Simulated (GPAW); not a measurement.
A run of GPAW 26.7.0:

Contents of run.py:

```python
from ase.dft.bandgap import bandgap
from ase.io import read, write
from ase.units import GPa
from gpaw import GPAW, PW

atoms = read('Mn3GaC.xyz')
atoms.set_initial_magnetic_moments([0.0, 4.0, 4.0, 4.0, 0.0])

calc = GPAW(mode=PW(1600),
            xc='LDA',
            kpts={'size': (5, 5, 5), 'gamma': True},
            occupations={'name': 'fermi-dirac', 'width': 0.05},
            setups='hgh',
            nbands=-20,
            convergence={'density': 1e-05, 'energy': 1e-05},
            maxiter=150,
            txt='gpaw.txt')
atoms.calc = calc
energy = atoms.get_potential_energy()
forces = atoms.get_forces()
stress = atoms.get_stress()
calc.write('gs.gpw')
write('result.traj', atoms)
print(f'Energy: {energy:.6f} eV')
print('Forces (eV/A):')
print(forces.round(4))
print('Stress (GPa):', (stress / GPa).round(3))
print('Moments:', calc.get_magnetic_moments().round(3))
print('Fermi level:', round(calc.get_fermi_level(), 4), 'eV')
print(f'Gap: {bandgap(calc)[0]:.4f} eV, direct: {bandgap(calc, direct=True)[0]:.4f} eV')

path = atoms.cell.bandpath('GXMGRX,MR', npoints=60, eps=1e-4)
bs_calc = calc.fixed_density(kpts=path, symmetry='off', nbands=-31,
                             convergence={'bands': 'CBM+6.0', 'eigenstates': 1e-6}, txt='bands.txt')
bs = bs_calc.band_structure()
bs.write('bs.json')
print(f'Gap on the path: {bandgap(bs_calc)[0]:.4f} eV')
```

Contents of Mn3GaC.xyz:

```xyz
5
Lattice="3.8960000000 0.0000000000 0.0000000000 0.0000000000 3.8960000000 0.0000000000 0.0000000000 0.0000000000 3.8960000000" Properties=species:S:1:pos:R:3 pbc="T T T"
Ga     0.0000000000      0.0000000000      0.0000000000
Mn     1.9480000000      1.9480000000      0.0000000000
Mn     1.9480000000      0.0000000000      1.9480000000
Mn     0.0000000000      1.9480000000      1.9480000000
C      1.9480000000      1.9480000000      1.9480000000
```

Potentials or basis: HGH pseudopotentials, pw.

Run with:

```console
$ OMP_NUM_THREADS=1 python run.py
```

Hardware: 1 thread of Arm Neoverse V1 (shared host).

Estimate the wall time of this run.

Run time: 9.8 min on 1 thread of Arm Neoverse V1 (shared host), peak memory 1.5 GiB. Counts: scf iterations 18, plane waves 8630, bands 40, k points 10.
